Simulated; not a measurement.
CrAuS₂: do energies and stresses tell the same story?

These are results of an electronic-structure code, DFT r2SCAN, scalar-relativistic, plane waves, PAW, not measurements.

Cutoff 500 eV; k points 9×9×9 on the computed 4-atom cell (Γ-centred); Gaussian smearing, width 0.02 eV; collinear spin from starting moments 3.02 0 0 0 μB.

Relaxed cell: R-3m, a = 3.538 Å, b = 3.538 Å, c = 21.337 Å, α = 90.00°, β = 90.00°, γ = 120.00°, 4 atoms in the primitive cell. Whether it is the stable form of this composition wasn't checked.

Energies at zero smearing and pressures from the stress tensor, at volumes with shape and atoms relaxed:
```json
{"V (Å³/atom)": "18.122", "E − E(first) (meV/atom)": "0.00", "P (GPa)": "5.39"}
{"V (Å³/atom)": "18.700", "E − E(first) (meV/atom)": "-14.09", "P (GPa)": "2.50"}
{"V (Å³/atom)": "19.279", "E − E(first) (meV/atom)": "-18.48", "P (GPa)": "0.00"}
{"V (Å³/atom)": "19.857", "E − E(first) (meV/atom)": "-14.53", "P (GPa)": "-2.14"}
{"V (Å³/atom)": "20.435", "E − E(first) (meV/atom)": "-3.42", "P (GPa)": "-3.97"}
```

Question: Check P = −dE/dV between neighbouring volumes, and get the bulk modulus from the pressures alone.

Answer: With 1 eV/Å³ = 160.2 GPa:
```tsv
middle V (Å³/atom)	−ΔE/ΔV (GPa)	mean P (GPa)
18.411	3.903	3.943
18.990	1.216	1.248
19.568	-1.094	-1.069
20.146	-3.078	-3.056
```

The two differ by 0.04 GPa at most. The mean of two end pressures misses the average over a step by about ΔV² P″/12, up to 0.04 GPa here; with that taken off 0.00 GPa remains. Around V = 19.279 Å³/atom, the two neighbours give B = −V ΔP/ΔV = 19.279 × 4.63 / 1.157 = 77.2 GPa, against B0 = 76.8 GPa from the Birch–Murnaghan fit of the energies.

The state reached may not be the lowest one. Spin-orbit coupling is left out, which matters for the bands of heavy elements. The cell holds one magnetic atom, so it can only be ferromagnetic; an antiferromagnetic order may lie lower.

Only this magnetic start was tried.

Time and hardware: 6 of the runs behind this (inputs of 4 atoms) needed 1.9 to 19 min of wall time each (median 2.9 min), on one thread of Arm Neoverse V2 (where recorded). Of these: r2SCAN fixed-volume relaxation (4 runs), 1.9 to 3.8 min each; r2SCAN cell relaxation, 19 min. Launch command: `dft run input.yaml --threads 1 --pin off --max-ram 2560MiB --backend cpu --events-out ev --progress --plain --runs-dir out`. This isn't a like-for-like benchmark. Some hosts were shared, and the program was a development build.
